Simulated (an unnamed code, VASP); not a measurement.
TaS2 in VASP and in the unnamed code

INCAR

```
SYSTEM = TaS2
ALGO = Normal
EDIFF = 1E-6
ENCUT = 520
ISIF = 2
ISMEAR = -1
LASPH = .TRUE.
LCHARG = .FALSE.
LMAXMIX = 4
LMIXTAU = .TRUE.
LREAL = .FALSE.
LWAVE = .FALSE.
METAGGA = R2SCAN
NBANDS = 18
NELM = 60
PREC = Accurate
SIGMA = 0.05
```

Contents of KPOINTS:

```
k-points
0
G
  9 9 5
  0 0 0
```

The input POSCAR:

```
TaS2
1.0
    3.3500000000      0.0000000000      0.0000000000
   -1.6750000000      2.9011851027      0.0000000000
    0.0000000000      0.0000000000      5.8600000000
Ta S
1 2
Direct
    0.0000000000      0.0000000000      0.0000000000
    0.6666666667      0.3333333333      0.7500000000
    0.3333333333      0.6666666667      0.2500000000
```

KPOINTS_OPT

```
path GMKGALHA,LM,KH
10
line-mode
reciprocal
 0.0000000000  0.0000000000  0.0000000000  G
 0.5000000000  0.0000000000  0.0000000000  M

 0.5000000000  0.0000000000  0.0000000000  M
 0.3333333333  0.3333333333  0.0000000000  K

 0.3333333333  0.3333333333  0.0000000000  K
 0.0000000000  0.0000000000  0.0000000000  G

 0.0000000000  0.0000000000  0.0000000000  G
 0.0000000000  0.0000000000  0.5000000000  A

 0.0000000000  0.0000000000  0.5000000000  A
 0.5000000000  0.0000000000  0.5000000000  L

 0.5000000000  0.0000000000  0.5000000000  L
 0.3333333333  0.3333333333  0.5000000000  H

 0.3333333333  0.3333333333  0.5000000000  H
 0.0000000000  0.0000000000  0.5000000000  A

 0.5000000000  0.0000000000  0.5000000000  L
 0.5000000000  0.0000000000  0.0000000000  M

 0.3333333333  0.3333333333  0.0000000000  K
 0.3333333333  0.3333333333  0.5000000000  H
```

The input input.yaml:

```yaml
crystal:
  lattice:
    - [3.35, 0.0, 0.0]
    - [-1.675, 2.9011851027, 0.0]
    - [0.0, 0.0, 5.86]
  atoms:
    - { symbol: Ta, position: [0.0, 0.0, 0.0] }
    - { symbol: S, position: [0.6666666667, 0.3333333333, 0.75] }
    - { symbol: S, position: [0.3333333333, 0.6666666667, 0.25] }
hamiltonian:
  xc: r2scan
  pseudopotentials: { kind: paw }
kpoints:
  mp_grid: { grid: [9, 9, 5] }
  band_path:
    path:
      - [[0.0, 0.0, 0.0], [0.5, 0.0, 0.0], [0.3333333333, 0.3333333333, 0.0], [0.0, 0.0, 0.0], [0.0, 0.0, 0.5], [0.5, 0.0, 0.5], [0.3333333333, 0.3333333333, 0.5], [0.0, 0.0, 0.5]]
      - [[0.5, 0.0, 0.5], [0.5, 0.0, 0.0]]
      - [[0.3333333333, 0.3333333333, 0.0], [0.3333333333, 0.3333333333, 0.5]]
    npoints: 14
scf:
  occupations: { method: fermi_dirac, width: 0.05 }
  n_extra_bands: 7
output:
  forces: true
  stress: true
  eigenvalues: true
  fatbands: false
```

Alike in both runs: task band structure; functional r2SCAN; k mesh 9 × 9 × 5; occupations fermi-dirac, width 0.05 eV; no spin polarisation.

```csv
,VASP,unnamed code
version,VASP 6.6.1,unnamed code
potentials or method,"VASP PAW PBE potentials, release 64 (Ta_pv, S)",unnamed-code PAW
plane-wave cutoff (eV),520,500
valence electrons in the cell,23,25
```

|  | VASP | unnamed code | unnamed code less VASP |
| --- | --- | --- | --- |
| gap on the k mesh at the Fermi level (eV) | none | none | - |
| pressure (GPa) | 8.0 | 7.8 | -0.18 |
| largest component of the traceless stress (GPa) | 1.97 | 1.99 | +0.016 |
| rms of the force components (eV/Å) | 0.483 | 0.473 | -0.0103 |

Atom by atom the forces differ by 0.010 eV/Å (rms over components). A gap of «none» marks a metal or a gap that the smearing closes. The two sets of potentials don't hold the same shells in valence.

Caveats: spin-orbit coupling is left out, which moves the levels of the heavy elements; the PAW data sets were made with another functional, which shifts forces and pressure a little (VASP); the PAW data sets come from PBE, with cores solved anew for the run's functional, which leaves a small shift of forces and pressure (unnamed code); forces of over 1 eV/Å show positions far from the minimum, so gaps and moduli don't describe the material at rest (unnamed code).

How long it took:

|  | VASP | unnamed code |
| --- | --- | --- |
| wall time | not given | 9.4 s |
| run on | 1 core | 2 threads |
| processor | Intel Xeon Platinum 8559C (Emerald Rapids) | Intel Xeon at 2.7 GHz |
| launch command | `mpirun -np 1 vasp_std > vasp.out` | `dft run input.yaml --threads 2 --pin off --max-ram 5632MiB --backend cpu --events-out ev --progress --plain --runs-dir out` |

Each time is that of a single run on a shared host, so it is rough. A time includes anything else that the run computed. The unnamed code was a development build. These times show the scale of the cost.
